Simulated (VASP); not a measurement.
## AgNO3: single point with PBE

AgNO3:

```xyz
10
Lattice="2.5800 1.4896 5.5267 -2.5800 1.4896 5.5267 0.0000 -2.9791 5.5267" Properties=species:S:1:pos:R:3 pbc="T T T"
Ag    0.0000    0.0000    8.2900
Ag    0.0000    0.0000    0.0000
O     1.2224    0.3387   11.9509
O    -0.9045    0.8893   11.9509
O    -0.3179   -1.2280   11.9509
O     0.3179   -1.2280    3.6609
O    -1.2224    0.3387    3.6609
O     0.9045    0.8893    3.6609
N     0.0000    0.0000   12.0122
N     0.0000    0.0000    3.7222
```

| Quantity | Value |
| --- | --- |
| Program | VASP 6.6.1 |
| Task | single point |
| Functional | PBE |
| Potentials or basis | VASP PAW PBE potentials, release 64 (Ag, O, N) |
| Cutoff | 520 eV |
| k mesh | 6 × 6 × 6 |
| Occupations | fermi-dirac, width 0.05 eV |
| Spin | no spin polarisation |
| Further INCAR settings | ALGO = Normal; EDIFF = 1e-07; NBANDS = 45 |

- Pressure: 2.2 GPa
- Largest force: 1.050 eV/Å
- Band gap on the k mesh: 1.78 eV, indirect (least direct gap 2.02 eV)

Forces on the atoms (eV/Å):
```
Ag   0.000  0.000  0.025
Ag   0.000  0.000  0.025
O    0.195 -0.056  0.342
O   -0.049  0.197  0.342
O   -0.146 -0.141  0.342
O    0.146 -0.141  0.342
O   -0.195 -0.056  0.342
O    0.049  0.197  0.342
N    0.000  0.000 -1.050
N    0.000  0.000 -1.050
```

Stress tensor (GPa, compression positive):
```
2.51 0.00 0.00
0.00 2.51 0.00
0.00 0.00 1.57
```

Levels at points of the mesh, in eV from the valence-band top:
| k point | band 32 | band 33 | band 34 | band 35 | band 36 | band 37 |
| --- | --- | --- | --- | --- | --- | --- |
| (0.00, 0.00, 0.00) | -0.56 | -0.24 | -0.24 | 1.78 | 2.57 | 2.84 |
| (0.50, 0.00, 0.00) | -0.40 | -0.12 | -0.12 | 2.77 | 2.77 | 4.87 |
| (0.50, 0.50, 0.00) | -0.38 | -0.17 | -0.11 | 2.66 | 2.87 | 5.19 |
| (0.50, 0.50, 0.50) | -0.39 | -0.39 | -0.39 | 1.91 | 1.91 | 4.60 |

Wall time 110 s on 1 thread of Intel(R) Xeon(R) 6975P-C (Granite Rapids), with other jobs on the host, peak memory 0.4 GiB.

Caveat: forces of over 1 eV/Å show positions far from the minimum, so gaps and moduli don't describe the material at rest. A k mesh can miss the band edges.
